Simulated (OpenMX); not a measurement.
# CdTe (F-43m) in OpenMX: further runs, part 2 of 2

OpenMX 3.8.5.

## (3) Single point, PBE, 32.92 Å³/atom

The input, CdTe.dat:

```
System.CurrrentDirectory             ./
System.Name                          CdTe
DATA.PATH                            ./DFT_DATA13
level.of.stdout                      1
level.of.fileout                     0
Species.Number                       2
<Definition.of.Atomic.Species
  Te  Te7.0-s3p2d2           Te_PBE13
  Cd  Cd7.0-s3p2d1           Cd_PBE13
Definition.of.Atomic.Species>

Atoms.Number                         2
Atoms.SpeciesAndCoordinates.Unit     FRAC
<Atoms.SpeciesAndCoordinates
    1  Te    0.7500000000    0.7500000000    0.7500000000   8.000  8.000
    2  Cd    0.0000000000    0.0000000000    0.0000000000   6.000  6.000
Atoms.SpeciesAndCoordinates>

Atoms.UnitVectors.Unit               Ang
<Atoms.UnitVectors
     0.0000000000    3.2050000000    3.2050000000
     3.2050000000    0.0000000000    3.2050000000
     3.2050000000    3.2050000000    0.0000000000
Atoms.UnitVectors>

scf.XcType                           GGA-PBE
scf.SpinPolarization                 off
scf.ElectronicTemperature            580.226
scf.energycutoff                     500.0
scf.maxIter                          100
scf.EigenvalueSolver                 band
scf.Kgrid                            7 7 7
scf.Mixing.Type                      rmm-diisk
scf.Init.Mixing.Weight               0.05
scf.Min.Mixing.Weight                0.001
scf.Max.Mixing.Weight                0.3
scf.Mixing.History                   25
scf.Mixing.StartPulay                8
scf.criterion                        1.0e-8
MD.Type                              nomd
```

Potentials or basis: OpenMX 2013 PBE set, Te7.0-s3p2d2, Cd7.0-s3p2d1, fixed grid of 50 × 50 × 50 points.

Command:

```bash
$ openmx CdTe.dat -nt 1 > CdTe.std
```

Results (log left out):

| Quantity | Value |
| --- | --- |
| Free energy | -4140.5847 eV |
| Band gap on the k mesh | 1.18 eV, direct |
| Mulliken charges | Te -0.41; Cd +0.41 e |

Caveat: the basis has few d functions beyond the semicore shells, which can make volumes several per cent too large; Mulliken charges move with the basis; spin-orbit coupling is left out, which moves the levels of the heavy elements; the basis of atomic orbitals isn't converged, which shifts pressures, moduli and gaps.

## (4) Single point, PBE, 32.26 Å³/atom (volume scaled by 0.98)

Changes to CdTe.dat since step 3:

```diff
@@ -20,5 +20,5 @@
 <Atoms.UnitVectors
-     0.0000000000    3.2050000000    3.2050000000
-     3.2050000000    0.0000000000    3.2050000000
-     3.2050000000    3.2050000000    0.0000000000
+     0.0000000000    3.1834892848    3.1834892848
+     3.1834892848    0.0000000000    3.1834892848
+     3.1834892848    3.1834892848    0.0000000000
 Atoms.UnitVectors>
@@ -28,3 +28,2 @@
 scf.ElectronicTemperature            580.226
-scf.energycutoff                     500.0
 scf.maxIter                          100
@@ -40 +39,3 @@
 MD.Type                              nomd
+scf.Ngrid                            50 50 50
+scf.energycutoff                     500.0
```

Command:

```bash
$ openmx CdTe.dat -nt 1 > CdTe.std
```

The run converged. Its results:

| Item | Value |
| --- | --- |
| Free energy | -4140.5341 eV |
| Band gap on the k mesh | 1.27 eV, direct |
| Mulliken charges | Te -0.40; Cd +0.40 e |

Caveat: the basis has few d functions beyond the semicore shells, which can make volumes several per cent too large; Mulliken charges move with the basis; spin-orbit coupling is left out, which moves the levels of the heavy elements; the basis of atomic orbitals isn't converged, which shifts pressures, moduli and gaps.

## (5) Single point, PBE, 33.58 Å³/atom (volume scaled by 1.02)

Changes to CdTe.dat since step 4:

```diff
@@ -20,5 +20,5 @@
 <Atoms.UnitVectors
-     0.0000000000    3.1834892848    3.1834892848
-     3.1834892848    0.0000000000    3.1834892848
-     3.1834892848    3.1834892848    0.0000000000
+     0.0000000000    3.2262257841    3.2262257841
+     3.2262257841    0.0000000000    3.2262257841
+     3.2262257841    3.2262257841    0.0000000000
 Atoms.UnitVectors>
```

Command:

```bash
$ openmx CdTe.dat -nt 1 > CdTe.std
```

It converged, with:

| Quantity | Value |
| --- | --- |
| Free energy | -4140.6264 eV |
| Band gap on the k mesh | 1.10 eV, direct |
| Mulliken charges | Te -0.42; Cd +0.42 e |

Caveat: the basis has few d functions beyond the semicore shells, which can make volumes several per cent too large; Mulliken charges move with the basis; spin-orbit coupling is left out, which moves the levels of the heavy elements; the basis of atomic orbitals isn't converged, which shifts pressures, moduli and gaps.

## (6) Single point, PBE, 31.60 Å³/atom (volume scaled by 0.96)

Changes to CdTe.dat since step 5:

```diff
@@ -20,5 +20,5 @@
 <Atoms.UnitVectors
-     0.0000000000    3.2262257841    3.2262257841
-     3.2262257841    0.0000000000    3.2262257841
-     3.2262257841    3.2262257841    0.0000000000
+     0.0000000000    3.1616838793    3.1616838793
+     3.1616838793    0.0000000000    3.1616838793
+     3.1616838793    3.1616838793    0.0000000000
 Atoms.UnitVectors>
```

Potentials or basis: OpenMX 2013 PBE set, Te7.0-s3p2d2, Cd7.0-s3p2d1, fixed grid of 50 × 50 × 50 points.

Command:

```bash
$ openmx CdTe.dat -nt 1 > CdTe.std
```

The run converged. Its results:

```yaml
Free_energy: -4140.4728 eV
Band_gap_on_the_k_mesh: 1.35 eV, direct
Mulliken_charges: Te -0.40; Cd +0.40 e
```

Caveat: the basis has few d functions beyond the semicore shells, which can make volumes several per cent too large; Mulliken charges move with the basis; spin-orbit coupling is left out, which moves the levels of the heavy elements; the basis of atomic orbitals isn't converged, which shifts pressures, moduli and gaps.

## (7) Single point, PBE, 34.24 Å³/atom (volume scaled by 1.04)

Changes to CdTe.dat since step 6:

```diff
@@ -20,5 +20,5 @@
 <Atoms.UnitVectors
-     0.0000000000    3.1616838793    3.1616838793
-     3.1616838793    0.0000000000    3.1616838793
-     3.1616838793    3.1616838793    0.0000000000
+     0.0000000000    3.2471758892    3.2471758892
+     3.2471758892    0.0000000000    3.2471758892
+     3.2471758892    3.2471758892    0.0000000000
 Atoms.UnitVectors>
```

Command:

```bash
$ openmx CdTe.dat -nt 1 > CdTe.std
```

Results (log left out):

```
Free energy            : -4140.6598 eV
Band gap on the k mesh : 1.03 eV, direct
Mulliken charges       : Te -0.42; Cd +0.42 e
```

Caveat: the basis has few d functions beyond the semicore shells, which can make volumes several per cent too large; Mulliken charges move with the basis; spin-orbit coupling is left out, which moves the levels of the heavy elements; the basis of atomic orbitals isn't converged, which shifts pressures, moduli and gaps.

## (8) Single point, PBE, 30.95 Å³/atom (volume scaled by 0.94)

Changes to CdTe.dat since step 7:

```diff
@@ -20,5 +20,5 @@
 <Atoms.UnitVectors
-     0.0000000000    3.2471758892    3.2471758892
-     3.2471758892    0.0000000000    3.2471758892
-     3.2471758892    3.2471758892    0.0000000000
+     0.0000000000    3.1395734784    3.1395734784
+     3.1395734784    0.0000000000    3.1395734784
+     3.1395734784    3.1395734784    0.0000000000
 Atoms.UnitVectors>
```

Command:

```bash
$ openmx CdTe.dat -nt 1 > CdTe.std
```

The run converged. Its results:

| Item | Value |
| --- | --- |
| Free energy | -4140.3997 eV |
| Band gap on the k mesh | 1.45 eV, direct |
| Mulliken charges | Te -0.39; Cd +0.39 e |

Caveat: the basis has few d functions beyond the semicore shells, which can make volumes several per cent too large; Mulliken charges move with the basis; spin-orbit coupling is left out, which moves the levels of the heavy elements; the basis of atomic orbitals isn't converged, which shifts pressures, moduli and gaps.

## (9) Single point, PBE, 34.90 Å³/atom (volume scaled by 1.06)

Changes to CdTe.dat since step 8:

```diff
@@ -20,5 +20,5 @@
 <Atoms.UnitVectors
-     0.0000000000    3.1395734784    3.1395734784
-     3.1395734784    0.0000000000    3.1395734784
-     3.1395734784    3.1395734784    0.0000000000
+     0.0000000000    3.2678590959    3.2678590959
+     3.2678590959    0.0000000000    3.2678590959
+     3.2678590959    3.2678590959    0.0000000000
 Atoms.UnitVectors>
```

Potentials or basis: OpenMX 2013 PBE set, Te7.0-s3p2d2, Cd7.0-s3p2d1, fixed grid of 50 × 50 × 50 points.

Command:

```bash
$ openmx CdTe.dat -nt 1 > CdTe.std
```

The run converged. Its results:

```
Free energy            : -4140.6851 eV
Band gap on the k mesh : 0.95 eV, direct
Mulliken charges       : Te -0.43; Cd +0.43 e
```

Caveat: the basis has few d functions beyond the semicore shells, which can make volumes several per cent too large; Mulliken charges move with the basis; spin-orbit coupling is left out, which moves the levels of the heavy elements; the basis of atomic orbitals isn't converged, which shifts pressures, moduli and gaps.

## (10) Equation of state, PBE

This step only gathers the single runs of the series.

It converged, with:

| Property | Result |
| --- | --- |
| Equilibrium volume | 37.55 Å³/atom (rough: see the caveat) |
| Bulk modulus | 30 GPa (rough) |

Energy against volume, from the lowest point:
| volume (Å³/atom) | energy (meV/atom) |
| --- | --- |
| 30.947 | 142.71 |
| 31.605 | 106.12 |
| 32.263 | 75.49 |
| 32.922 | 50.20 |
| 33.580 | 29.32 |
| 34.239 | 12.64 |
| 34.897 | 0.00 |

Caveat: the basis has few d functions beyond the semicore shells, which can make volumes several per cent too large; the minimum lies near or beyond the end of the volumes run; volumes in these bases differ from converged ones by about 1 %, for some elements by several; the basis of atomic orbitals isn't converged, which shifts pressures, moduli and gaps.

## (11) Against experiment

Step 2. Measured gap of CdTe: 1.607 eV (0 K; a printed reference work, data compilation). This calculation gives 1.18 eV (-0.42 eV). Spin-orbit coupling on Cd, Te is left out. The value is that of PBE in an atomic basis (OpenMX 2013 PBE set, Te7.0-s3p2d2, Cd7.0-s3p2d1, grid cutoff 500 Ry), whose error adds to the functional's,, without temperature or zero-point motion. Semilocal functionals fall short of measured gaps as a rule.
